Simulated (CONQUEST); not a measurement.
LaAg:

```
La Ag
1.0
     3.76000    0.00000    0.00000
     0.00000    3.76000    0.00000
     0.00000    0.00000    3.76000
La Ag
1 1
Direct
  0.50000 0.50000 0.50000
  0.00000 0.00000 0.00000
```

| Property | Result |
| --- | --- |
| Program | CONQUEST 1.3 |
| Task | single point |
| Functional | PBEsol |
| Potentials or basis | PseudoDojo NC PBEsol, DZP, grid cutoff 120 Ha |
| k mesh | 7 × 7 × 7 |
| Occupations | fermi-dirac, width 0.05 eV |
| Spin | no spin polarisation |

On this cell: pressure 0.1 GPa; largest force zero by symmetry; band gap on the k mesh none (metal or under the smearing width).

The same run follows on a disturbed copy (atoms moved at random, drawn with an rms of 0.05 Å):

```
CELL_PARAMETERS angstrom
3.76000 0.00000 0.00000
0.00000 3.76000 0.00000
0.00000 0.00000 3.76000
ATOMIC_POSITIONS crystal
La 0.49158 0.48758 0.50554
Ag 0.00490 0.00561 0.99795
```

Problem. What changes?

Solution. The energy (extrapolated to zero smearing) moves by +5.0 meV/atom; pressure 0.0 GPa; largest force 0.297 eV/Å; band gap on the k mesh none (metal or under the smearing width).

Forces in eV/Å, atoms in the order of the input:
```
La   0.120  0.169 -0.075
Ag  -0.174 -0.221  0.095
```

Stress tensor (GPa, compression positive):
```
-0.01  0.11 -0.14
 0.11  0.00 -0.06
-0.14 -0.06  0.06
```

The forces don't sum to zero, so they hold noise of the program's grid.

Caveats: the basis of atomic orbitals isn't converged, which shifts pressures, moduli and gaps.

Timing: of two timed runs behind this (PBEsol single point), the shorter took 1.7 min of wall time and the longer 2 min, on one thread of AMD EPYC 7R43 (Zen 3). Launch command: `OMP_NUM_THREADS=1 Conquest`. The hosts were shared with other jobs.
